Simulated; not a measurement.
Crystal: GeSe.

```xyz
8
Lattice="10.7900 0.0000 0.0000 0.0000 3.8200 0.0000 0.0000 0.0000 4.3800" Properties=species:S:1:pos:R:3 pbc="T T T"
Se    1.5969    0.9550    2.2031
Se    6.9919    0.9550    4.3669
Se    3.7981    2.8650    0.0131
Se    9.1931    2.8650    2.1769
Ge    9.4844    0.9550    0.4643
Ge    4.0894    0.9550    1.7257
Ge    6.7006    2.8650    2.6543
Ge    1.3056    2.8650    3.9157
```

| Item | Value |
| --- | --- |
| Program | unnamed code |
| Task | relaxation of cell and atoms |
| Functional | revPBE |
| Dispersion | D3(BJ) |
| Potentials or basis | built-in PAW |
| Cutoff | 420 eV (not typed: the program's choice for these potentials) |
| k mesh | 3 × 7 × 6 |
| Occupations | fermi-dirac, width 0.05 eV |
| Spin | no spin polarisation |

At the start: volume 22.57 Å³/atom.

**Question.** Where does the relaxation end?

**Answer.** It ends after 8 steps and the volume is 23.59 Å³/atom (+4.6 %); space group Pnma (No. 62, to 0.05 Å).

Step by step:
```
step  energy change (eV)  largest force (eV/Å)  volume (Å³)
   1              0.0000                0.2436       180.53
   2             -0.1016                0.1630       193.22
   3             -0.1227                0.0395       192.13
   4             -0.1373                0.0453       189.08
   5             -0.1398                0.0232       188.85
   6             -0.1404                0.0114       188.80
   7             -0.1407                0.0059       188.76
   8             -0.1416                0.0058       188.76
```

Final structure:
```
CELL_PARAMETERS angstrom
10.96838 0.00000 0.00000
0.00000 3.87854 0.00000
0.00000 0.00000 4.43705
ATOMIC_POSITIONS crystal
Se 0.14520 0.25000 0.49974
Se 0.64520 0.25000 0.00026
Se 0.35480 0.75000 0.99974
Se 0.85480 0.75000 0.50026
Ge 0.87653 0.25000 0.11189
Ge 0.37653 0.25000 0.38811
Ge 0.62347 0.75000 0.61189
Ge 0.12347 0.75000 0.88811
```

Caveat: the plane-wave basis is chosen anew once the cell has moved, so the energies of steps on either side of that aren't comparable; the PAW data sets come from PBE, with cores solved anew for the run's functional, which leaves a small shift of forces and pressure.

Cost: the revPBE+D3(BJ) cell relaxation behind this (8 atoms in its input) took 75 s (wall time) on 4 threads of Intel Xeon at 2.7 GHz, with a peak memory of 0.85 GiB. Launch command: `dft run input.yaml --threads 4 --pin off --max-ram 11264MiB --backend cpu --events-out ev --progress --plain --runs-dir out`. The host was shared with other jobs. The program was a development build.
